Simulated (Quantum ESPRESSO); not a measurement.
# Zr (Im-3m) in Quantum ESPRESSO: single point with PBE

Aim: the single point of Zr with PBE.

All numbers are computed with Quantum ESPRESSO 7.5; they aren't measurements. Logs are shortened: lines on timing, memory, paths and dates and some standing lists are left out, and cuts for length are marked.

## Step 1: Starting point

It takes space group Im-3m (No. 229, cubic). The conventional cell has a = 3.620 Å, b = 3.620 Å, c = 3.620 Å, α = 90.00°, β = 90.00°, γ = 90.00°. Zr (site symmetry m-3m) has 8 Zr at 3.14 Å as nearest neighbours.

This isn't the form of Zr at room conditions, which is hcp.

## Step 2: Single point, PBE

Contents of pw.in:

```
&CONTROL
  calculation = 'scf'
  prefix = 'pwscf'
  outdir = './tmp'
  pseudo_dir = './pseudo'
  tprnfor = .true.
  tstress = .true.
  disk_io = 'nowf'
/
&SYSTEM
  ibrav = 0
  nat = 1
  ntyp = 1
  ecutwfc = 66
  nbnd = 12
  occupations = 'smearing'
  smearing = 'fd'
  degauss = 0.00367493
/
&ELECTRONS
  conv_thr = 2d-10
  electron_maxstep = 120
  mixing_beta = 0.5
/
ATOMIC_SPECIES
Zr    91.2240 Zr_ONCV_PBE-1.2.upf
CELL_PARAMETERS angstrom
  -1.8100000000    1.8100000000    1.8100000000
   1.8100000000   -1.8100000000    1.8100000000
   1.8100000000    1.8100000000   -1.8100000000
ATOMIC_POSITIONS crystal
Zr     0.0000000000    0.0000000000    0.0000000000
K_POINTS automatic
7 7 7 0 0 0
```

Potentials or basis: SG15 PBE 1.2.

Launch:

```
> OMP_NUM_THREADS=1 mpirun -n 2 pw.x -nk 2 -in pw.in > pw.out
```

pw.out:

```text
This program is part of the open-source Quantum ESPRESSO suite
     for quantum simulation of materials; please cite
         "P. Giannozzi et al., J. Phys.:Condens. Matter 21 395502 (2009);
         "P. Giannozzi et al., J. Phys.:Condens. Matter 29 465901 (2017);
         "P. Giannozzi et al., J. Chem. Phys. 152 154105 (2020);
     in publications or presentations arising from this work. More details at

     Message from routine setup:
     using ibrav=0 with symmetry is DISCOURAGED, use correct ibrav instead

     K-points division:     npool     =       2
     Subspace diagonalization in iterative solution of the eigenvalue problem:
     a serial algorithm will be used

     G-vector sticks info
     --------------------
     sticks:   dense  smooth     PW     G-vecs:    dense   smooth      PW
     Sum         693     693    213                11537    11537    1961

     Using Slab Decomposition

     bravais-lattice index     =            0
     lattice parameter (alat)  =       5.9243  a.u.
     unit-cell volume          =     160.0635 (a.u.)^3
     number of atoms/cell      =            1
     number of atomic types    =            1
     number of electrons       =        12.00
     number of Kohn-Sham states=           12
     kinetic-energy cutoff     =      66.0000  Ry
     charge density cutoff     =     264.0000  Ry
     scf convergence threshold =      2.0E-10
     mixing beta               =       0.5000
     number of iterations used =            8  plain     mixing
     Exchange-correlation= PBE
                           (   1   4   3   4   0   0   0)

     celldm(1)=   5.924314  celldm(2)=   0.000000  celldm(3)=   0.000000
     celldm(4)=   0.000000  celldm(5)=   0.000000  celldm(6)=   0.000000

     crystal axes: (cart. coord. in units of alat)
               a(1) = (  -0.577350   0.577350   0.577350 )
               a(2) = (   0.577350  -0.577350   0.577350 )
               a(3) = (   0.577350   0.577350  -0.577350 )

     reciprocal axes: (cart. coord. in units 2 pi/alat)
               b(1) = ( -0.000000  0.866025  0.866025 )
               b(2) = (  0.866025 -0.000000  0.866025 )
               b(3) = (  0.866025  0.866025  0.000000 )

     PseudoPot. # 1 for Zr read from file:
     Zr_ONCV_PBE-1.2.upf
     Pseudo is Norm-conserving, Zval = 12.0
     Generated using ONCVPSP code by D. R. Hamann
     Using radial grid of  602 points,  6 beta functions with:
                l(1) =   0
                l(2) =   0
                l(3) =   1
                l(4) =   1
                l(5) =   2
                l(6) =   2

     atomic species   valence    mass     pseudopotential
     Zr               12.00    91.22400     Zr( 1.00)

     48 Sym. Ops., with inversion, found

   Cartesian axes

     site n.     atom                  positions (alat units)
         1        Zr     tau(   1) = (   0.0000000   0.0000000   0.0000000  )

     number of k points=    20  Fermi-Dirac smearing, width (Ry)=  0.0037
                       cart. coord. in units 2pi/alat
        k(    1) = (   0.0000000   0.0000000   0.0000000), wk =   0.0058309
        k(    2) = (   0.1237179   0.1237179   0.0000000), wk =   0.0699708
        k(    3) = (   0.2474358   0.2474358   0.0000000), wk =   0.0699708
        k(    4) = (   0.3711537   0.3711537   0.0000000), wk =   0.0699708
        k(    5) = (   0.2474358   0.1237179   0.1237179), wk =   0.1399417
        k(    6) = (   0.3711537   0.2474358   0.1237179), wk =   0.2798834
[... 12 lines left out ...]
        k(   19) = (  -0.7423075  -0.1237179  -0.1237179), wk =   0.0466472
        k(   20) = (  -0.0000000  -0.0000000   0.7423075), wk =   0.0349854

     Dense  grid:    11537 G-vectors     FFT dimensions: (  32,  32,  32)

     Initial potential from superposition of free atoms

     starting charge      11.8473, renormalised to      12.0000
     Starting wfcs are random

     Self-consistent Calculation

     iteration #  1     ecut=    66.00 Ry     beta= 0.50
     Davidson diagonalization with overlap
     ethr =  1.00E-02,  avg # of iterations =  8.0

     Threshold (ethr) on eigenvalues was too large:
     Diagonalizing with lowered threshold

     Davidson diagonalization with overlap
     ethr =  3.52E-04,  avg # of iterations =  1.9

     total energy              =     -94.86408284 Ry
     estimated scf accuracy    <       0.03963054 Ry

     iteration #  2     ecut=    66.00 Ry     beta= 0.50
     Davidson diagonalization with overlap
     ethr =  3.30E-04,  avg # of iterations =  2.2

     total energy              =     -94.87027208 Ry
     estimated scf accuracy    <       0.00068462 Ry

     iteration #  3     ecut=    66.00 Ry     beta= 0.50
     Davidson diagonalization with overlap
     ethr =  5.71E-06,  avg # of iterations =  3.1

     total energy              =     -94.87040160 Ry
     estimated scf accuracy    <       0.00006438 Ry

     iteration #  4     ecut=    66.00 Ry     beta= 0.50
     Davidson diagonalization with overlap
     ethr =  5.36E-07,  avg # of iterations =  1.1

     total energy              =     -94.87040407 Ry
     estimated scf accuracy    <       0.00000149 Ry

     iteration #  5     ecut=    66.00 Ry     beta= 0.50
     Davidson diagonalization with overlap
     ethr =  1.24E-08,  avg # of iterations =  2.4

     total energy              =     -94.87040449 Ry
     estimated scf accuracy    <       0.00000064 Ry

     iteration #  6     ecut=    66.00 Ry     beta= 0.50
     Davidson diagonalization with overlap
     ethr =  5.32E-09,  avg # of iterations =  1.8

     total energy              =     -94.87040460 Ry
     estimated scf accuracy    <          1.5E-09 Ry

     iteration #  7     ecut=    66.00 Ry     beta= 0.50
     Davidson diagonalization with overlap
     ethr =  1.29E-11,  avg # of iterations =  2.5

     End of self-consistent calculation

          k = 0.0000 0.0000 0.0000 (  1481 PWs)   bands (ev):

   -35.1388 -12.6766 -12.6766 -12.6766   8.0817  14.5244  14.5244  14.5244
    16.9451  16.9451  25.8541  25.8541

          k = 0.1237 0.1237 0.0000 (  1457 PWs)   bands (ev):

   -35.1128 -12.8570 -12.7323 -12.6778   8.7321  14.1182  14.3165  15.1719
    16.4977  16.9586  26.2793  27.0298

          k = 0.2474 0.2474 0.0000 (  1456 PWs)   bands (ev):

   -35.0538 -13.2449 -12.8551 -12.6806  10.1352  13.3586  13.7737  16.6145
    16.9546  17.1442  25.4027  26.3556

          k = 0.3712 0.3712 0.0000 (  1458 PWs)   bands (ev):

   -35.0060 -13.5407 -12.9513 -12.6829  10.6875  12.8512  14.5854  16.9369
    17.5021  19.1145  23.6984  23.8470

          k = 0.2474 0.1237 0.1237 (  1450 PWs)   bands (ev):

   -35.0703 -13.1216 -12.8016 -12.7192   9.8331  13.6292  13.6856  16.1800
    16.5167  17.2968  26.5924  26.9638

          k = 0.3712 0.2474 0.1237 (  1448 PWs)   bands (ev):

   -35.0168 -13.4068 -12.9521 -12.7371  11.0306  13.0149  13.5639  16.5420
    17.5598  18.7505  24.3319  25.4679

          k = 0.4949 0.3712 0.1237 (  1442 PWs)   bands (ev):

   -34.9927 -13.5253 -13.0267 -12.7411  11.1553  12.8417  14.2201  16.7684
    17.7906  20.2596  22.8078  24.2494

          k = 0.4949 0.2474 0.2474 (  1449 PWs)   bands (ev):

   -34.9869 -13.4050 -13.1633 -12.7842  11.9626  12.7660  13.3794  16.9183
    17.5365  21.2906  22.2287  24.3361

          k = 0.2474 0.2474 0.2474 (  1445 PWs)   bands (ev):

   -35.0300 -13.3459 -12.8277 -12.8277  11.1776  12.9563  12.9563  17.1447
    17.1447  18.8317  25.9316  25.9837

          k = 0.3712 0.3712 0.2474 (  1463 PWs)   bands (ev):

   -34.9974 -13.4148 -13.0273 -12.8488  11.9099  12.6687  13.4556  17.3277
    17.5947  21.0428  22.3718  24.6352

          k =-0.0000-0.0000 0.2474 (  1457 PWs)   bands (ev):

   -35.0881 -12.9038 -12.7900 -12.7900   9.3399  14.4393  14.4393  15.1489
    15.1904  17.5652  27.4238  28.0341

          k = 0.4949 0.3712 0.3712 (  1457 PWs)   bands (ev):

   -34.9889 -13.2238 -13.2238 -12.9357  12.3927  13.0577  13.0577  17.6135
    17.6135  20.9983  23.0959  23.0959

          k =-0.0000-0.1237 0.3712 (  1440 PWs)   bands (ev):

   -35.0323 -13.2238 -12.9169 -12.8127  10.6675  13.5152  13.9626  15.3829
    16.7515  17.8177  25.4002  27.5685

          k =-0.0000-0.2474 0.4949 (  1452 PWs)   bands (ev):

   -34.9870 -13.4926 -13.0162 -12.8062  11.2198  13.4799  13.5154  15.8704
    18.4888  18.9589  23.6814  25.6752

          k = 0.1237-0.1237 0.4949 (  1453 PWs)   bands (ev):

   -34.9845 -13.3771 -13.0869 -12.8672  11.7184  12.6089  14.0308  15.7961
    17.5058  19.0419  24.3074  26.4057

          k =-0.7423-0.2474-0.2474 (  1441 PWs)   bands (ev):

   -34.9631 -13.4357 -13.1922 -12.8681  11.9098  12.7803  13.4368  16.2639
    18.1009  21.2059  22.3999  24.4700

          k =-0.0000-0.0000 0.4949 (  1437 PWs)   bands (ev):

   -34.9835 -13.2225 -13.0526 -13.0526  11.5598  12.6323  15.2160  15.2160
    16.8145  17.8760  26.0381  27.5476

          k =-0.0000-0.1237 0.6186 (  1436 PWs)   bands (ev):

   -34.9441 -13.3832 -13.1587 -13.0734  11.6940  12.0064  15.3634  15.6856
    18.6409  19.2944  23.6735  24.8586

          k =-0.7423-0.1237-0.1237 (  1439 PWs)   bands (ev):

   -34.9260 -13.3215 -13.3215 -13.0954  11.5906  11.5906  15.2398  17.8380
    17.8380  22.1108  22.1108  22.1369

          k =-0.0000-0.0000 0.7423 (  1440 PWs)   bands (ev):

   -34.9094 -13.3030 -13.2698 -13.2698  11.1528  11.2035  17.6748  17.6748
    18.6011  19.8593  22.3214  22.3214

     the Fermi energy is    13.4616 ev

!    total energy              =     -94.87040460 Ry
     estimated scf accuracy    <          1.8E-10 Ry
     smearing contrib. (-TS)   =      -0.00242662 Ry
     internal energy E=F+TS    =     -94.86797798 Ry

     The total energy is F=E-TS. E is the sum of the following terms:
     one-electron contribution =     -20.91212236 Ry
     hartree contribution      =      14.44641116 Ry
     xc contribution           =     -11.79588154 Ry
     ewald contribution        =     -76.60638524 Ry

     convergence has been achieved in   7 iterations

     Forces acting on atoms (cartesian axes, Ry/au):

     atom    1 type  1   force =     0.00000000    0.00000000    0.00000000

     Total force =     0.000000     Total SCF correction =     0.000000

     Computing stress (Cartesian axis) and pressure

          total   stress  (Ry/bohr**3)                   (kbar)     P=      -20.16
  -0.00013703  -0.00000000  -0.00000000          -20.16       -0.00       -0.00
  -0.00000000  -0.00013703  -0.00000000           -0.00      -20.16       -0.00
  -0.00000000  -0.00000000  -0.00013703           -0.00       -0.00      -20.16

=------------------------------------------------------------------------------=
   JOB DONE.
=------------------------------------------------------------------------------=
```

It took 3.4 s on 2 MPI ranks of Arm Neoverse N1, shared host; peak memory 0.1 GiB.

Results:

- Free energy: -1290.7776 eV
- Pressure: -2.0 GPa
- Band gap on the k mesh: none (metal or under the smearing width)

Caveat: the k mesh is coarse.
